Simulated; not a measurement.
# YPb3: further runs on the relaxed cell

One table from this session's results is given with a row withheld; the runs are named, their logs left out.

Computed with an electronic-structure code (DFT PBEsol, scalar-relativistic, plane waves, PAW, unless a step's input says otherwise).

1 further run of the same task is left out (set aside as unsound or not needed).

### The starting structure

The structure is cubic, space group Pm-3m (No. 221). Conventional cell: a = 4.807 Å, b = 4.807 Å, c = 4.807 Å, α = 90.00°, β = 90.00°, γ = 90.00°. Around Y (site symmetry m-3m) lie 12 Pb at 3.40 Å. Pb (site symmetry 4/mmm) has 4 Y at 3.40 Å and 8 Pb at 3.40 Å in its first shell of neighbours.

Coordinates:

```
Y Pb
1.0
     4.80709    0.00000    0.00000
     0.00000    4.80709    0.00000
     0.00000    0.00000    4.80709
Y Pb
1 3
Direct
  0.00000 0.00000 0.00000
  0.00000 0.50000 0.50000
  0.50000 0.00000 0.50000
  0.50000 0.50000 0.00000
```

It is the result of an earlier relaxation at this level (volume 27.77 Å³/atom; gap on the mesh: none (metal)).

The first run:

Input file input.yaml:

```yaml
crystal:
  lattice:
    - [4.8070936966, 0.0, 0.0]
    - [0.0, 4.8070936966, 0.0]
    - [0.0, 0.0, 4.8070936966]
  atoms:
    - { symbol: "Y", position: [0.0, 0.0, 0.0] }
    - { symbol: Pb, position: [0.0, 0.5, 0.5] }
    - { symbol: Pb, position: [0.5, 0.0, 0.5] }
    - { symbol: Pb, position: [0.5, 0.5, 0.0] }
basis:
  ecutwfc: 420
kpoints:
  mp_grid: { grid: [10, 10, 10] }
  band_path:
    path:
      - [[0.0, 0.0, 0.0], [0.0, 0.5, 0.0], [0.5, 0.5, 0.0], [0.0, 0.0, 0.0], [0.5, 0.5, 0.5], [0.0, 0.5, 0.0]]
      - [[0.5, 0.5, 0.5], [0.5, 0.5, 0.0]]
    npoints: 14
hamiltonian:
  xc: pbesol
scf:
  occupations: { method: gaussian, width: 0.1 }
  n_extra_bands: 10
output:
  forces: true
  stress: true
  eigenvalues: true
  populations: true
  dos: { projected: true, de: 0.02, nscf_kmesh: { grid: [15, 15, 15] } }
  bader: true
  write_density: true
  write_potential: true
  elf: true
  volumetric_format: npy
```

The run is started by

```bash
dft run input.yaml --threads 1 --pin off --max-ram 2560MiB --backend cpu --events-out ev --progress --plain --runs-dir out
```

Among the steps run: Static run: bands, density of states and charges; Back to the database's cell; Point at V/V0 = 0.97; The cell scaled to 1.03 of its volume; Point at V/V0 = 0.94; Volume × 1.06; The cell scaled to 0.91 of its volume; Point at V/V0 = 1.10; Point at V/V0 = 0.88.

One of the session's tables, all rows but one given; the rest of the session is left out.

It belongs to the step «Equation of state». 

```
volume (Å³/atom)  energy above the lowest point (meV/atom)  pressure (GPa)
          24.438                                      89.9            9.77
          25.271                                      47.4            6.67
          26.105                                         ?               ?
          26.938                                       4.6            1.85
          27.771                                       0.0            0.00
          28.604                                       4.3           -1.57
          29.437                                      16.1           -2.89
          30.548                                      41.5           -4.34
```

Estimate the missing values for volume (Å³/atom) = 26.105.

Worked estimate for «energy above the lowest point (meV/atom)». A straight line through the neighbours (25.271, 47.4) and (26.938, 4.6) gives 47.4 + (4.6 − 47.4) × (26.105 − 25.271) / (26.938 − 25.271) = 26.0; a parabola fitted to 4 rows on both sides gives 19.7.

As computed: energy above the lowest point (meV/atom): 19.7; pressure (GPa): 4.05. In «energy above the lowest point (meV/atom)» the line misses by +6.3 and the parabola by 0.0.

Wall times with 4 atoms in the input, where recorded: PBEsol single point (9 runs), 9 to 51 s each; PBEsol cell relaxation, 49 s. They ran on one thread of Arm Neoverse V2. The times give a sense of scale, and aren't a controlled comparison. The hosts were shared, so the times are rough. The program was a development build.
